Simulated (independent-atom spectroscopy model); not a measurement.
**Electron backscattering and penetration of NaIO₂F₂**

Material: NaIO₂F₂, density 3.943 g/cm³ (from a cell in the Crystallography Open Database). Simulated by single-scattering Monte Carlo in a thick homogeneous target (6000 tracks per energy, so values carry statistical noise): Dirac partial-wave elastic cross sections of free atoms and continuous slowing down by the Joy-Luo formula, without straggling or secondary electrons. Tracks are followed down to 3 % of the beam energy or 100 eV, whichever is larger.

Beam tilt 0° from the normal.

| beam (keV) | backscatter coefficient | mean exit energy / beam energy | depth holding 99 % of tracks (nm) | median deposition depth (nm) | radius holding 90 % of exits (nm) |
| --- | --- | --- | --- | --- | --- |
| 2 | 0.26 | 0.67 | 64 | 20 | 31 |
| 3 | 0.28 | 0.68 | 110 | 37 | 58 |
| 30 | 0.29 | 0.68 | 4600 | 1500 | 2700 |

Run: 0.84 s of CPU time on 1 thread of Intel(R) Xeon(R) Processor @ 2.60GHz (shared host), peak memory 0.87 GiB.
